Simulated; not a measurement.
## What strain does to Rb₂PdC₂ (P-3m1)

Rb₂PdC₂ (P-3m1) from a database of computed structures, relaxed with r2SCAN. The symmetry is P-3m1 (No. 164, trigonal); conventional cell a = 5.382 Å, c = 5.274 Å, 26.46 Å³ an atom. Rb has 6 C at 3.15–3.58 Å; Pd has 2 C at 2.01 Å; C has 1 C at 1.26 Å and 1 Pd at 2.01 Å and 6 Rb at 3.15–3.58 Å.

The axes x, y and z are those of this cell:
```yaml
crystal:
  lattice:
    - [5.38195, 0.00000, 0.00000]
    - [-2.69098, 4.66091, 0.00000]
    - [0.00000, 0.00000, 5.27398]
  atoms:
    - { symbol: Rb, position: [0.33333, 0.66667, 0.28306] }
    - { symbol: Rb, position: [0.66667, 0.33333, 0.71694] }
    - { symbol: Pd, position: [0.00000, 0.00000, 0.00000] }
    - { symbol: C, position: [0.00000, 0.00000, 0.61961] }
    - { symbol: C, position: [0.00000, 0.00000, 0.38039] }
```

Unstrained: PBE gives a direct gap of 1.584 eV at L. The r2SCAN gap is direct at L: 1.737 eV. The HSE06 gap is direct at L: 2.435 eV. Meshes: PBE 6×6×6, r2SCAN 6×6×6, HSE06 6×6×4. Strains are changes of length per length. After each strain the atoms were relaxed again with r2SCAN within the symmetry that the strain leaves, so tilts or polar shifts that break it weren't tested; points keep the names that they have in the unstrained zone. Spin-unpolarised throughout; all numbers are computed.

Changes of the least gap in eV (an overlap counts as a negative gap):
```tsv
strain	volume change (%)	space group	PBE	r2SCAN	HSE06	energy rise, r2SCAN (meV/atom)
isotropic +2.4 % on every length	+7.4	P-3m1	+0.039	+0.043	+0.065	17.2
```

Isotropic +2.4 % on every length. PBE: the gap goes from 1.584 to 1.623 eV (+0.039 eV); the edges move from L to A → L; least and direct gap lie within 0.04 eV, so its kind isn't settled. r2SCAN: the gap goes from 1.737 to 1.780 eV (+0.043 eV); the edges move from L to A → L; least and direct gap lie within 0.04 eV, so its kind isn't settled. HSE06: the gap goes from 2.435 to 2.500 eV (+0.065 eV). Stress change with r2SCAN, compression positive: xx -1.32, yy -1.32, zz -4.97 GPa. For HSE06, dE_g/d ln V = 0.9 eV over this step.

The runs are scalar-relativistic, without spin-orbit coupling.

The meshes of the hybrids are coarse, so their gaps aren't converged to the digits shown.

Wall times with 5 atoms in the input: PBE single point (2 runs), 1.4 s each; r2SCAN single point (2 runs), 2.8 to 3.1 s each; HSE06 single point (2 runs), 62 to 82 s each. They ran on 4 threads of Intel Xeon 6975P-C (Granite Rapids). Launch command: `dft run input.yaml --threads 4 --pin off --max-ram 4608MiB --backend cpu --events-out ev --progress --plain --runs-dir out`. Each time covers all that its run computed. The hosts were shared, and the program was a development build.
